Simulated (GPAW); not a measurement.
## BeSe: single point with PBE0

BeSe:

```
CELL_PARAMETERS angstrom
0.00000 2.53500 2.53500
2.53500 0.00000 2.53500
2.53500 2.53500 0.00000
ATOMIC_POSITIONS crystal
Se 0.75000 0.75000 0.75000
Be 0.00000 0.00000 0.00000
```

| Quantity | Value |
| --- | --- |
| Program | GPAW 26.7.0 |
| Task | single point |
| Functional | PBE0 |
| Potentials or basis | GPAW PAW data sets (gpaw-data 1.2.1) |
| Cutoff | 600 eV |
| Basis | pw |
| k mesh | 6 × 6 × 6 |
| Occupations | fermi-dirac, width 0.05 eV |
| Spin | no spin polarisation |
| Maxiter | 60 |
| Ranks | 8 |

The band gap on the k mesh is 4.06 eV, indirect (least direct gap 6.47 eV).

Levels at points of the mesh, in eV from the valence-band top:
```
           k point  band 1  band 2  band 3  band 4  band 5
(0.00, 0.00, 0.00)  -15.50    0.00    0.00    0.00    6.47
(0.50, 0.50, 0.00)  -13.29   -5.92   -3.09   -3.09    4.06
(0.50, 0.50, 0.50)  -13.86   -6.65   -1.25   -1.25    6.22
```

It took 23 min on 8 MPI ranks on Intel(R) Xeon(R) Processor @ 2.70GHz, on a shared host, peak memory 0.2 GiB a rank.

 A k mesh can miss the band edges.
